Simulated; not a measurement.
Set up this calculation, as the native input.

```
Task                : band structure
Functional          : LDA
Potentials or basis : all-electron LAPW, scalar-relativistic
Cutoff              : 178 eV (chosen from the basis error)
Basis error allowed : 0.002 eV/atom
k mesh              : 7 × 7 × 7
Occupations         : fermi-dirac, width 0.05 eV
Spin                : no spin polarisation
```

Mg2Ge:

```
CELL_PARAMETERS angstrom
0.00000 3.18900 3.18900
3.18900 0.00000 3.18900
3.18900 3.18900 0.00000
ATOMIC_POSITIONS crystal
Ge 0.00000 0.00000 0.00000
Mg 0.75000 0.75000 0.75000
Mg 0.25000 0.25000 0.25000
```

The input as run:

input.yaml

```yaml
crystal:
  lattice:
    - [0.0, 3.189, 3.189]
    - [3.189, 0.0, 3.189]
    - [3.189, 3.189, 0.0]
  atoms:
    - { symbol: Ge, position: [0.0, 0.0, 0.0] }
    - { symbol: Mg, position: [0.75, 0.75, 0.75] }
    - { symbol: Mg, position: [0.25, 0.25, 0.25] }
kpoints:
  mp_grid: { grid: [7, 7, 7] }
  band_path:
    path:
      - [0.0, 0.0, 0.0]
      - [0.5, 0.0, 0.5]
      - [0.5, 0.25, 0.75]
      - [0.375, 0.375, 0.75]
      - [0.0, 0.0, 0.0]
      - [0.5, 0.5, 0.5]
      - [0.625, 0.25, 0.625]
      - [0.5, 0.25, 0.75]
    npoints: 12
scf:
  occupations: { method: fermi_dirac, width: 0.05 }
hamiltonian:
  xc: lda
  pseudopotentials: { kind: all_electron, lapw: { basis_error: 0.002 } }
output:
  forces: true
  stress: true
  eigenvalues: true
```

Potentials or basis: all-electron LAPW, scalar-relativistic.

The run is started by

```bash
$ dft run input.yaml --threads 2 --pin off --max-ram 6144MiB --backend cpu --events-out ev --progress --plain --runs-dir out
```

Results of the run:

| Item | Value |
| --- | --- |
| Pressure | -2.2 GPa |
| Band gap on the k mesh | 0.27 eV, indirect (least direct gap 0.91 eV) |
| Band gap along the path | 0.14 eV, indirect (least direct gap 0.91 eV) |

Caveat: the mesh misses the band edges, which the band path finds closer together.

It took 5.8 s on 2 threads of AMD EPYC 7R43 64-Core Processor (Zen 3) (shared host), peak memory 0.3 GiB.
